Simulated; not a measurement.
# CrAgS2 (R3m): single point with PBE

Aim: the single point of CrAgS2 with PBE.

All numbers are computed with an electronic-structure code; they aren't measurements. Logs are shortened: lines on timing, memory, paths and dates and some standing lists are left out, and cuts for length are marked.

### 1 Starting point

It takes space group R3m (No. 160, trigonal). Conventional cell: a = 3.497 Å, b = 3.497 Å, c = 20.481 Å, α = 90.00°, β = 90.00°, γ = 120.00°. Ag (site symmetry 3m) is surrounded by 4 S at 2.36 to 2.71 Å. Cr (site symmetry 3m) has 6 S at 2.39 to 2.45 Å as nearest neighbours. S (site symmetry 3m) has 3 Cr at 2.45 Å and 3 Ag at 2.71 Å as nearest neighbours. S (site symmetry 3m) is surrounded by 1 Ag at 2.36 Å and 3 Cr at 2.39 Å.

### 2 Single point, PBE, collinear spin, ferromagnetic start

input.yaml

```yaml
crystal:
  lattice:
    - [1.7487, 1.0096124157, 6.827]
    - [-1.7487, 1.0096124157, 6.827]
    - [0.0, -2.0192248315, 6.827]
  atoms:
    - { symbol: Ag, position: [0.844, 0.844, 0.844] }
    - { symbol: Cr, position: [0.0, 0.0, 0.0], spin: 3.0 }
    - { symbol: S, position: [0.2659, 0.2659, 0.2659] }
    - { symbol: S, position: [0.7287, 0.7287, 0.7287] }
hamiltonian:
  xc: pbe
  pseudopotentials: { kind: paw }
magnetization:
  spin_polarized: true
kpoints:
  mp_grid: { grid: [5, 5, 5] }
scf:
  occupations: { method: fermi_dirac, width: 0.05 }
output:
  forces: true
  stress: true
  eigenvalues: true
```

Potentials or basis: built-in PAW.

On the command line:

```sh
$ dft run input.yaml --threads 2 --pin off --max-ram 5120MiB --backend cpu --events-out ev --progress --plain --runs-dir out
```

Output:

```text
Warning: RAYON_NUM_THREADS=2 ignored (pool sized by the plan → 2); use --threads N
basis.fft_grid_basis auto: the FFT boxes are laid along the combinations [[1, 0, -1], [0, 1, -1], [0, 0, 1]] of the cell's own vectors, 3.497, 3.497 and 7.119 Å long. The dense box has 24×24×48 points. Along the cell's own vectors, as sized, it would have 48×48×48, 4.00 times as many. Of the 6 symmetry operations that the crystal satisfies within crystal.symmetry.tolerance (time reversal apart; of a slab, those that keep its plane) the dense box along the cell's own vectors carries 6, and the one as laid loses 4 of those. basis.fft_grid_basis: typed keeps the cell's own vectors: state it where this run's energies or levels are differenced outside the engine with another run's, or held beside a run that keeps those vectors.
Engine: dft, aarch64-unknown-linux-gnu
Pseudopotentials: kind: paw
Pseudopotential: Ag, paw, valence charge 19, recommended cutoff 420 eV (normal), Ag.paw
Pseudopotential: Cr, paw, valence charge 14, recommended cutoff 420 eV (normal), Cr.paw
Pseudopotential: S, paw, valence charge 6, recommended cutoff 420 eV (normal), S.paw
Functional definition: PBE
  parameter kappa = 0.804
  parameter beta = 0.06672455060314922
  exchange = pbe_x(kappa = kappa, mu = beta*pi^2/3)
  correlation = pbe_c(beta = beta)
Crystal: 4 atoms, lattice volume = 72.319 Å³
Basis set: ecut = 420 eV, 1415 PW (Γ), FFT grids on a1−a3, a2−a3, a3, exchange–correlation on 48×48×96 points (8 copies of the dense FFT grid, shifted against one another)
Bands: 29, of which v1, the nominal top of the filled ones, is band 23 counted from 1 (22 counted from 0)
Symmetry: 6 space group operations
Space group: R3m (ITA 160), of the structure as read, at distance tolerance 4.2e-5 Å
Magnetic group: BNS 160.65 (UNI 1295), of the structure as read, at distance tolerance 4.2e-5 Å
k-points: 19 of 125 (time reversal used)
Non-local potential: Ag, projectors of the file, l = 0: 3, l = 1: 2, l = 2: 2, l = 3: 1
Non-local potential: Cr, projectors of the file, l = 0: 3, l = 1: 2, l = 2: 3, l = 3: 1
Non-local potential: S, projectors of the file, l = 0: 2, l = 1: 2, l = 2: 2
PAW form: soft (Blöchl's): semilocal exchange-correlation on the pseudo side does not see the compensation charge
PAW one-centre angular grid: Ag, 590 points (default); XC on 64 Gauss nodes
PAW one-centre angular grid: Cr, 590 points (default); XC on 64 Gauss nodes
PAW one-centre angular grid: S, 110 points (default); XC on 64 Gauss nodes
Initial density: superposition of atomic densities (chi_scale 0.1, normalization cell, long waves kept (reshape's long-wave potential 0.20 eV rms))
Starting moments: Σ|m| = 3 μB on 1 of 4 sites
Initial wavefunctions: pseudopotential atomic-orbital guess
Functional: x = pbe(κ = 0.804, μ = 0.2195149727645171), c = pbe(β = 0.06672455060314922)
SCF iter   1: F=—  HF=-12775.862629 eV  |F-HF|=—  |Δ(HF+E_count)|=         —  Δρ=4.07e-2 (↑4.07e-2 ↓3.34e-2)  dr2=9.75e0  dr2_m=2.64e-1  M=2.990 μB ∫|m|=3.209 μB  β_m=0.30  ethr=3.10e-3  ⟨swp⟩=5.3  Hψ=4397  notcnv=0
Mixer restart at iter 1: flushing history
preconditioner: auto → Resta (q_TF=auto, 2.521 Å⁻¹)  ε∞=10.4  [insulator: Δε(μ)=0.231 eV  Ē_g=7.654 eV  σ=0.050 eV  W_gap=0.82  n_scr=22 (ndim 8)  ℏωp=23.5 eV  f_vac=0.000  D(μ)=0.19/eV (n_scr^D=0)  ε∞_Penn≈10.4]
spin=Collinear: Resta preconditioning applied to the charge; magnetization (m = ρ↑ − ρ↓) channel mixes plain (no charge-response kernel on spin).
SCF iter   2: F=—  HF=-12774.840453 eV  |F-HF|=—  |Δ(HF+E_count)|=    1.02e0  Δρ=2.12e-2 (↑2.12e-2 ↓2.03e-2)  dr2=2.64e0  dr2_m=1.31e-1  M=2.999 μB ∫|m|=3.219 μB  β_m=0.42  ethr=3.10e-3  ⟨swp⟩=2.4  Hψ=1893  notcnv=0  defer=27
SCF iter   3: F=—  HF=-12774.402767 eV  |F-HF|=—  |Δ(HF+E_count)|=   4.38e-1  Δρ=1.08e-2 (↑1.08e-2 ↓9.83e-3)  dr2=5.73e-1  dr2_m=3.58e-2  M=3.000 μB ∫|m|=3.251 μB  β_m=0.52  ethr=3.10e-3  ⟨swp⟩=2.3  Hψ=1655  notcnv=0  defer=32
SCF iter   4: F=—  HF=-12774.313380 eV  |F-HF|=—  |Δ(HF+E_count)|=   8.94e-2  Δρ=2.79e-3 (↑2.79e-3 ↓2.46e-3)  dr2=2.53e-2  dr2_m=1.37e-4  M=3.000 μB ∫|m|=3.261 μB  β_m=0.59  ethr=1.27e-3  ⟨swp⟩=2.6  Hψ=1710  notcnv=0  defer=34
SCF iter   5: F=—  HF=-12774.313330 eV  |F-HF|=—  |Δ(HF+E_count)|=         —  Δρ=1.39e-3 (↑1.29e-3 ↓1.39e-3)  dr2=6.94e-3  dr2_m=7.12e-5  M=3.000 μB ∫|m|=3.266 μB  β_m=0.59  ethr=5.62e-5  ⟨swp⟩=2.4  Hψ=1883  notcnv=0  defer=35
Mixer restart at iter 5: flushing history
SCF iter   6: F=—  HF=-12774.314558 eV  |F-HF|=—  |Δ(HF+E_count)|=   1.23e-3  Δρ=7.48e-4 (↑7.48e-4 ↓6.98e-4)  dr2=1.90e-3  dr2_m=3.77e-5  M=3.000 μB ∫|m|=3.266 μB  β_m=0.80  ethr=1.54e-5  ⟨swp⟩=2.1  Hψ=1433  notcnv=0  defer=35
SCF iter   7: F=—  HF=-12774.315776 eV  |F-HF|=—  |Δ(HF+E_count)|=   1.22e-3  Δρ=3.23e-4 (↑3.23e-4 ↓3.14e-4)  dr2=4.14e-4  dr2_m=3.88e-6  M=3.000 μB ∫|m|=3.264 μB  β_m=0.81  ethr=4.23e-6  ⟨swp⟩=2.4  Hψ=1789  notcnv=0  defer=35
SCF iter   8: F=—  HF=-12774.315893 eV  |F-HF|=—  |Δ(HF+E_count)|=   1.16e-4  Δρ=1.92e-4 (↑1.92e-4 ↓1.68e-4)  dr2=1.75e-4  dr2_m=2.71e-7  M=3.000 μB ∫|m|=3.265 μB  β_m=0.88  ethr=9.20e-7  ⟨swp⟩=2.1  Hψ=1648  notcnv=0  defer=35
SCF iter   9: F=—  HF=-12774.315908 eV  |F-HF|=—  |Δ(HF+E_count)|=   1.52e-5  Δρ=2.24e-4 (↑2.24e-4 ↓9.41e-5)  dr2=6.28e-5  dr2_m=3.39e-6  M=3.000 μB ∫|m|=3.263 μB  β_m=0.72  ethr=3.88e-7  ⟨swp⟩=2.0  Hψ=1661  notcnv=0  defer=35
SCF iter  10: F=—  HF=-12774.315857 eV  |F-HF|=—  |Δ(HF+E_count)|=   5.04e-5  Δρ=9.00e-5 (↑9.00e-5 ↓5.17e-5)  dr2=1.63e-5  dr2_m=2.80e-7  M=3.000 μB ∫|m|=3.264 μB  β_m=0.86  ethr=1.39e-7  ⟨swp⟩=2.3  Hψ=1613  notcnv=0  defer=35
SCF iter  11: F=—  HF=-12774.315860 eV  |F-HF|=—  |Δ(HF+E_count)|=   2.32e-6  Δρ=1.51e-5 (↑1.51e-5 ↓1.23e-5)  dr2=6.77e-7  dr2_m=2.91e-9  M=3.000 μB ∫|m|=3.264 μB  β_m=0.93  ethr=3.63e-8  ⟨swp⟩=2.4  Hψ=1613  notcnv=0  defer=35
SCF iter  12: F=—  HF=-12774.315860 eV  |F-HF|=—  |Δ(HF+E_count)|=   2.58e-7  Δρ=1.83e-6 (↑1.83e-6 ↓1.53e-6)  dr2=1.20e-8  dr2_m=2.20e-10  M=3.000 μB ∫|m|=3.264 μB  β_m=0.96  ethr=1.50e-9  ⟨swp⟩=2.0  Hψ=1639  notcnv=0  defer=35
SCF iter  13: F=-12774.315860 eV  HF=-12774.315860 eV  |F-HF|=4.27e-10  |Δ(HF+E_count)|=   1.07e-8  Δρ=5.40e-7 (↑5.40e-7 ↓4.81e-7)  dr2=1.18e-9  dr2_m=1.14e-11  M=3.000 μB ∫|m|=3.264 μB  ethr=2.67e-11  ⟨swp⟩=6.1  Hψ=3937  notcnv=0
SCF 1 converged in 13 iterations: F = -12774.315860 eV  dr2 = 1.18e-9
SCF converged after 13 iterations
Magnetization: 2.9999 μB (24.0000 up, 21.0000 down)
Absolute magnetization: 3.2667 μB (∫|ρ↑−ρ↓|, with the PAW one-centre terms)
Spin contamination: 0.0581 ħ² per cell (⟨S²⟩ above its minimum at these occupations)
Per-site moments (μB) at R_I (Å): [(0.007532673529724058, 0.97410196125), (2.6654448497431544, 0.9840914481897016), (-0.01977730028227617, 1.0091264239163968), (-0.05754509715714865, 0.97410196125)]
Free energy (F): -12774.315860 eV
Harris-Foulkes:  -12774.315860 eV  (|F-HF|=4.27e-10)
Internal energy: -12774.315823 eV  (E = F + TS)
E sigma→0 (E₀):  -12774.315841 eV
Entropy (-TS):   -0.000037 eV (-0.009 meV/atom)
Fermi energy:    10.634201 eV
--- Per-component energies (eV) ---
  E_band       = -578.931844
  E_kinetic    = 1083.708678
  E_local      = -5024.294039  (includes V_loc(G=0)·N_el)
  E_nonlocal   = 219.996829
  E_hartree    = 2196.464121
  E_xc         = -517.471805
  E_vxc        = -586.158443  (∫ρ·V_xc dr)
  E_paw        = -6301.082241  (= ΣΔE_a)
  E_vpaw       = -665.113448  (= ΣTr[D̂ρ^β])
  E_aug_tail   = 0.000693  (compensation charges beyond the density's cutoff)
  E_ewald      = -4431.638060
  E_smearing   = -0.000037  (= −TS)
  E_closure    = 0.000000  (closes the sum)
  Σ components = -12774.315860   (vs F -12774.315860, Δ=0.00e0)
--- Forces (eV/Å), atoms counted from 1 ---
  atom   1  Ag    -0.00000000    -0.00000000     0.38424333
  atom   2  Cr     0.00000000     0.00000000    -0.07161493
  atom   3  S      0.00000000    -0.00000000     0.24021743
  atom   4  S      0.00000000     0.00000000    -0.55284747
  max |Σ_I F_I| component: 1.64e-6 eV/Å
--- Stress (GPa, compression-positive) ---
        1.301753       0.000000       0.000000
        0.000000       1.301753       0.000000
        0.000000       0.000000       1.018587
  P = ⅓ Tr σ = 1.2074 GPa (12.074 kbar)
--- Band table (eV; the first three rows and the last of 38) ---
  k-point 0 ↑: bands = ["-81.0083", "-62.3975", "-44.5725", "-44.4783", "-44.4783", "-33.7670", "-33.7348", "-33.7348", "-3.8602", "-2.4420", "3.8722", "5.5641", "6.2098", "6.2098", "6.5349", "6.5349", "6.9226", "6.9226", "8.9004", "8.9512", "8.9512", "9.0971", "10.1000", "10.1000", "12.3062", "12.5200", "12.5200", "15.9003", "17.9833"]
  k-point 1 ↑: bands = ["-81.0081", "-62.3969", "-44.5721", "-44.4820", "-44.4793", "-33.7656", "-33.7443", "-33.7371", "-3.4578", "-2.3116", "4.3119", "5.5846", "5.8260", "6.1369", "6.1827", "6.6239", "6.6293", "7.1040", "7.8504", "8.5267", "8.9507", "9.4867", "9.7653", "10.2380", "11.4215", "12.2580", "13.5164", "16.6726", "17.6438"]
  k-point 2 ↑: bands = ["-81.0078", "-62.3958", "-44.5715", "-44.4880", "-44.4809", "-33.7633", "-33.7596", "-33.7409", "-2.5844", "-2.1530", "4.3791", "5.0434", "5.2232", "6.0364", "6.0769", "6.7155", "6.9269", "7.1742", "7.2809", "8.5141", "8.6102", "9.0344", "9.6946", "9.7949", "11.6412", "12.1598", "14.5158", "15.3847", "16.0608"]
  k-point 18 ↓: bands = ["-81.0056", "-59.4526", "-44.5630", "-44.4822", "-44.4795", "-30.9036", "-30.8311", "-30.8223", "-3.2953", "-2.5108", "4.7702", "5.6501", "6.1310", "6.1903", "6.3658", "6.6831", "7.0405", "7.8791", "8.0323", "8.5289", "8.9938", "11.5620", "12.3244", "12.4215", "12.7291", "13.5495", "14.7826", "16.9807", "17.8599"]
```

Wall time 6.2 s (2 threads of Arm Neoverse V1, shared host); peak memory 0.37 GiB.

What came out:

```yaml
Free_energy: -12774.3159 eV
Pressure: 1.2 GPa
Largest_force: 0.553 eV/Å
Band_gap_on_the_k_mesh: 0.77 eV, indirect (least direct gap 0.95 eV)
Net_moment: 3.00 μB per cell
Absolute_moment: 3.27 μB per cell
Site_moments: Ag +0.01; Cr +2.67; S -0.02, -0.06 μB
```

Forces on the atoms (eV/Å):
```
Ag   0.000  0.000  0.384
Cr   0.000  0.000 -0.072
S    0.000  0.000  0.240
S    0.000  0.000 -0.553
```

Caveat: odd divisions of the mesh miss points on the zone boundary, where band edges often lie, so the gap on the mesh can be too wide; a cell with one magnetic atom can't hold antiferromagnetic order, which such compounds often take. A k mesh can miss the band edges.
